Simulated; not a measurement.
The system is ZrO2.

```xyz
12
Lattice="5.2600 0.0000 0.0000 0.0000 5.0680 0.0000 0.0000 0.0000 5.0770" Properties=species:S:1:pos:R:3 pbc="T T T"
Zr    2.7878    3.7148    1.2692
Zr    2.4722    1.3532    3.8077
Zr    0.1578    1.3532    1.2692
Zr    5.1022    3.7148    3.8077
O     3.8345    2.3465    2.5385
O     1.4255    2.7215    0.0000
O     1.2045    2.7215    2.5385
O     4.0555    2.3465    0.0000
O     4.5289    4.7234    2.0003
O     0.7311    0.3446    4.5388
O     1.8989    0.3446    2.0003
O     3.3611    4.7234    4.5388
```

Measurements of this composition are mostly on another form, of space group No. 14.

Base run:

- Program: an electronic-structure code
- Functional: PBE0
- Potentials or basis: built-in PAW
- Cutoff: 420 eV (not typed: the program's choice for these potentials)
- k mesh: 4 × 4 × 4
- Occupations: fermi-dirac, width 0.05 eV
- Spin: no spin polarisation

Its results: band gap on the k mesh 6.27 eV, indirect (least direct gap 6.41 eV); pressure -0.1 GPa; largest force 0.259 eV/Å.

Task: The run is repeated on the same cell with these changes: functional from PBE0 to HSE06. What comes out?

Result: Band gap on the k mesh 5.51 eV, indirect (least direct gap 5.65 eV); pressure -0.2 GPa; largest force 0.257 eV/Å.

Caveats: the PAW data sets come from PBE, with cores solved anew for the run's functional, which leaves a small shift of forces and pressure; the thresholds are loose for stress.

A k mesh can miss the band edges.

Wall times with 12 atoms in the input: HSE06 single point, 47 s; PBE0 single point, 76 s. They ran on one NVIDIA H100 GPU, with 2 threads of AMD EPYC 7R13 (Zen 3). Each time covers all that its run computed. The hosts were shared with other jobs. The program was a development build.
